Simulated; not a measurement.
**MgSe: excitons and shallow donors from band masses and screening**

Computed with DFT PBE, scalar-relativistic, plane waves, PAW.

Plane waves to 420 eV, a k mesh through Γ of 8×8×8 on the computed 2-atom cell and Gaussian smearing (0.02 eV); no spin polarisation.

Relaxed cell: F-43m, a = 5.995 Å, b = 5.995 Å, c = 5.995 Å, α = 90.00°, β = 90.00°, γ = 90.00°, 2 atoms in the primitive cell. This zinc-blende form isn't the usual stable structure of the compound.

The calculation gives a Kohn–Sham gap of 2.54 eV, an electron mass of 0.191 mₑ and a hole mass of 0.51 mₑ (harmonic means over x, y, z and over the bands degenerate at each edge), and ε∞ = 5.09 (independent particles, mean of the diagonal).

**Question.** Estimate the binding energy and radius of a Wannier–Mott exciton and of a shallow donor, and say whether the hydrogenic model can hold.

**Answer.** The reduced mass is μ = mₙmₕ/(mₙ + mₕ) = 0.139 mₑ, with mₙ and mₕ the band masses. With E_b = 13.606 eV × μ/ε² and a = 0.529 Å × ε/μ (μ in mₑ) the exciton has E_b = 73 meV and a = 19.4 Å. For a donor μ is the electron mass: 100 meV and 14.1 Å. The exciton's radius is 5 times the shortest lattice vector (4.24 Å), so the continuum picture is reasonable. In a polar crystal the ions screen too, so a state bound more weakly than an optical phonon feels the larger static constant, which lowers the energy and widens the orbit. The other way, the small Kohn–Sham gap and the missing local fields make ε∞ too large and the masses tend to be too light, which underbinds.

Cost: 4 runs of about 0.76 core-minutes in all, on Intel Xeon Platinum 8488C (Sapphire Rapids) (shared hosts).